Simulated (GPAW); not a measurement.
# Sn (Immm) in GPAW: settings compared, part 2 of 2

GPAW 26.7.0. Earlier steps stand in the parts before.

## Step 3: Band structure, LDA

Input file run.py:

```python
from ase import Atoms
from ase.dft.bandgap import bandgap
from ase.io import write
from ase.units import GPa
from gpaw import GPAW, PW

atoms = Atoms(['Sn'],
              cell=[[-1.726539, 1.775547, 2.338342],
                    [1.726539, -1.775547, 2.338342],
                    [1.726539, 1.775547, -2.338342]],
              scaled_positions=[[0.0, 0.0, 0.0]],
              pbc=True)

calc = GPAW(mode=PW(600),
            xc='LDA',
            kpts={'size': (9, 9, 9), 'gamma': True},
            occupations={'name': 'fermi-dirac', 'width': 0.05},
            nbands=14,
            convergence={'density': 1e-05, 'energy': 1e-05},
            maxiter=150,
            txt='gpaw.txt')
atoms.calc = calc
energy = atoms.get_potential_energy()
forces = atoms.get_forces()
stress = atoms.get_stress()
calc.write('gs.gpw')
write('result.traj', atoms)
print(f'Energy: {energy:.6f} eV')
print('Forces (eV/A):')
print(forces.round(4))
print('Stress (GPa):', (stress / GPa).round(3))
print('Fermi level:', round(calc.get_fermi_level(), 4), 'eV')
print(f'Gap: {bandgap(calc)[0]:.4f} eV, direct: {bandgap(calc, direct=True)[0]:.4f} eV')

path = atoms.cell.bandpath('GXLTWRX1ZGYSW,L1Y,Y1Z', npoints=60, eps=1e-4)
bs_calc = calc.fixed_density(kpts=path, symmetry='off', nbands=22,
                             convergence={'bands': 'CBM+6.0', 'eigenstates': 1e-6}, txt='bands.txt')
bs = bs_calc.band_structure()
bs.write('bs.json')
print(f'Gap on the path: {bandgap(bs_calc)[0]:.4f} eV')
```

Potentials or basis: the program's PAW data sets (release 1.2.1) made for this functional, pw.

Command:

```sh
$ OMP_NUM_THREADS=1 python run.py
```

It converged, with:

* Free energy: -4.6341 eV
* Pressure: -4.7 GPa
* Band gap along the path: none (metal or under the smearing width)

Stress tensor (GPa, compression positive):
```
-4.89  0.00  0.00
 0.00 -5.74  0.00
 0.00  0.00 -3.58
```

Levels at the corners of the path, in eV from the Fermi level:
```tsv
point	band 3	band 4	band 5	band 6	band 7	band 8	band 9	band 10	band 11
Γ	-21.35	-21.32	-21.28	-10.76	6.91	7.07	7.45	10.84	11.22
X	-21.27	-21.25	-21.23	-4.66	-2.28	-1.14	1.91	5.38	10.33
L	-21.31	-21.28	-21.21	-4.62	-1.69	-1.42	0.07	9.26	10.74
T	-21.25	-21.23	-21.21	-5.28	-3.53	2.05	2.42	5.62	6.06
W	-21.33	-21.27	-21.24	-4.92	-1.70	-1.49	-0.27	11.48	12.94
R	-21.34	-21.23	-21.23	-6.64	-4.27	4.74	5.62	9.26	9.76
X1	-21.27	-21.25	-21.23	-4.66	-2.28	-1.14	1.91	5.38	10.33
Z	-21.25	-21.21	-21.21	-4.54	-3.03	1.20	1.83	4.74	5.60
Γ	-21.35	-21.32	-21.28	-10.76	6.91	7.07	7.45	10.84	11.22
Y	-21.26	-21.24	-21.23	-4.79	-2.42	-1.13	2.41	5.85	8.95
S	-21.35	-21.25	-21.23	-6.88	-4.34	5.17	5.91	9.75	10.29
W	-21.33	-21.27	-21.24	-4.92	-1.70	-1.49	-0.27	11.48	12.94
L1	-21.31	-21.28	-21.21	-4.62	-1.69	-1.42	0.07	9.26	10.74
Y	-21.26	-21.24	-21.23	-4.79	-2.42	-1.13	2.41	5.85	8.95
Y1	-21.26	-21.24	-21.23	-4.79	-2.42	-1.13	2.41	5.85	8.95
Z	-21.25	-21.21	-21.21	-4.54	-3.03	1.20	1.83	4.74	5.60
```

Caveat: spin-orbit coupling is left out, which moves the levels of the heavy elements.

## Step 4: Equation of state, LDA

Input file run.py:

```python
from ase import Atoms
from ase.eos import EquationOfState
from ase.io import Trajectory
from ase.units import GPa
from gpaw import GPAW, PW

atoms = Atoms(['Sn'],
              cell=[[-1.726539, 1.775547, 2.338342],
                    [1.726539, -1.775547, 2.338342],
                    [1.726539, 1.775547, -2.338342]],
              scaled_positions=[[0.0, 0.0, 0.0]],
              pbc=True)

traj = Trajectory('eos.traj', 'w')
volumes, energies = [], []
for x in [0.94, 0.96, 0.98, 1.0, 1.02, 1.04, 1.06]:
    a = atoms.copy()
    a.set_cell(atoms.cell * x**(1 / 3), scale_atoms=True)
    calc = GPAW(mode=PW(600),
                xc='LDA',
                kpts={'size': (9, 9, 9), 'gamma': True},
                occupations={'name': 'fermi-dirac', 'width': 0.05},
                nbands=14,
                convergence={'density': 1e-05, 'energy': 1e-05},
                maxiter=150,
                txt=f'eos-{x:.2f}.txt')
    a.calc = calc
    energies.append(a.get_potential_energy(force_consistent=True))
    volumes.append(a.get_volume())
    p = -a.get_stress()[:3].mean() / GPa
    calc.write(f'eos-{x:.2f}.gpw')
    traj.write(a)
    print(f'{x:.2f} {volumes[-1]:10.4f} A^3 {energies[-1]:14.6f} eV {p:9.3f} GPa', flush=True)

v0, e0, B = EquationOfState(volumes, energies, eos='birchmurnaghan').fit()
print(f'V0 = {v0:.4f} A^3, E0 = {e0:.6f} eV, B0 = {B / GPa:.2f} GPa')
```

Potentials or basis: the program's PAW data sets (release 1.2.1) made for this functional, pw.

Command:

```sh
$ OMP_NUM_THREADS=1 python run.py
```

The program printed:

```text
__  _  _
 | _ |_)|_||  |
 |__||  | ||/\| - 26.7.0

Input parameters:
  mode=PW(ecut=600.0),
  convergence={'density': 1e-05, 'energy': 1e-05},
  kpts=MonkhorstPack(size=(9, 9, 9), gamma=True),
  maxiter=150,
  nbands=14,
  occupations=Occupations(name='fermi-dirac', width=0.05),
  xc=XC(name='LDA')

Diagonalizing LCAO Hamiltonian
Converting LCAO to pw mode

       Sn

Atoms  # Å, Bohr magnetons
|   | symbol |        x |        y |        z |    initial magnetic moments |
|---|--------|----------|----------|----------|-----------------------------|
| 0 |     Sn | 0.000000 | 0.000000 | 0.000000 | ( 0.0000,  0.0000,  0.0000) |

Unit cell  # Å
| periodic |         x |         y |         z |  lengths |     angles |
|----------|-----------|-----------|-----------|----------|------------|
|      yes | -1.691294 |  1.739301 |  2.290607 | 3.336544 | 119.084898 |
|      yes |  1.691294 | -1.739301 |  2.290607 | 3.336544 | 117.162588 |
|      yes |  1.691294 |  1.739301 | -2.290607 | 3.336544 |  93.289317 |

Number of symmetries: 8
Symmetry operations  # r_c * U_cc + t_c -> r_c
|   | kind |            matrix            |
[... 128 lines left out ...]

Converged in 8 steps
Energy contributions relative to reference atoms: (reference = -167865.586811)

Energy contributions:
  Kinetic:           3.092659
  Coulomb:          -3.113435
  Zero:              0.004186
  External:          0.000000
  Xc:               -4.651128
  Entropy:          -0.003969
  Spinorbit:         0.000000
  ----------------------------
  Free energy:      -4.671686
  Extrapolated:     -4.669702

dipole moment: (-5.775434, -5.939371, -7.821973)  # |e|*Ang

Fermi level: 7.062
Eigenvalues  # (at kpt = [0.000, 0.000, 0.000])
| band index |      eig [eV] | occ [0-2] |
|------------|---------------|-----------|
|          0 |       -14.391 |     2.000 |
|          1 |       -14.372 |     2.000 |
|          2 |       -14.353 |     2.000 |
|          3 |       -14.315 |     2.000 |
|          4 |       -14.267 |     2.000 |
|          5 |        -4.175 |     2.000 |
|          6 |        14.422 |     0.000 |
|          7 |        14.583 |     0.000 |
|          8 |        15.015 |     0.000 |
|          9 |        17.951 |     0.000 |
|         10 |        18.603 |     0.000 |
|         11 |        19.115 |     0.000 |
|         12 |        19.294 |     0.000 |
|         13 |        21.095 |     0.000 |

No gap
No difference between direct/indirect transitions

Stress tensor  # eV/Ang^3
|        x |        y |        z |
|----------|----------|----------|
| 0.014615 | 0.000000 | 0.000000 |
| 0.000000 | 0.020768 | 0.000000 |
| 0.000000 | 0.000000 | 0.004969 |

# Writing to eos-0.94.gpw (mode='')
```

eos-0.98.txt:

```text
SCF iterations
|iter     | |      energy | eigst |  dens |
|---------|-|-------------|-------|-------|
|iter:   1| |   -4.662331 | -0.17 |       |
|iter:   2| |   -4.661141 | -2.76 | -1.80 |
|iter:   3| |   -4.648135 | -3.02 | -1.83 |
|iter:   4| |   -4.647928 | -4.07 | -2.42 |
|iter:   5| |   -4.647952 | -5.10 | -3.05 |
|iter:   6| |   -4.647955c| -6.52 | -4.02 |
[... 35 lines left out ...]
|         11 |        18.396 |     0.000 |
|         12 |        18.563 |     0.000 |
|         13 |        20.114 |     0.000 |

No gap
No difference between direct/indirect transitions

Stress tensor  # eV/Ang^3
|        x |        y |        z |
|----------|----------|----------|
| 0.025882 | 0.000000 | 0.000000 |
| 0.000000 | 0.031455 | 0.000000 |
| 0.000000 | 0.000000 | 0.017128 |

# Writing to eos-0.98.gpw (mode='')
```

What came out:

```
Equilibrium volume                        : 25.90 Å³/atom (rough: see the caveat)
Bulk modulus at fixed shape and positions : 58 GPa (rough)
```

Energy against volume, from the lowest point:
```
volume (Å³/atom)  energy (meV/atom)
          26.953               0.00
          27.526               9.40
          28.100              22.06
          28.673              37.62
          29.247              55.75
          29.820              76.16
          30.394              98.56
```

Caveat: the minimum lies near or beyond the end of the volumes run; the cell was scaled at fixed shape and fractional positions, which overstates the stiffness of a crystal with free parameters, most of all of layers and chains.
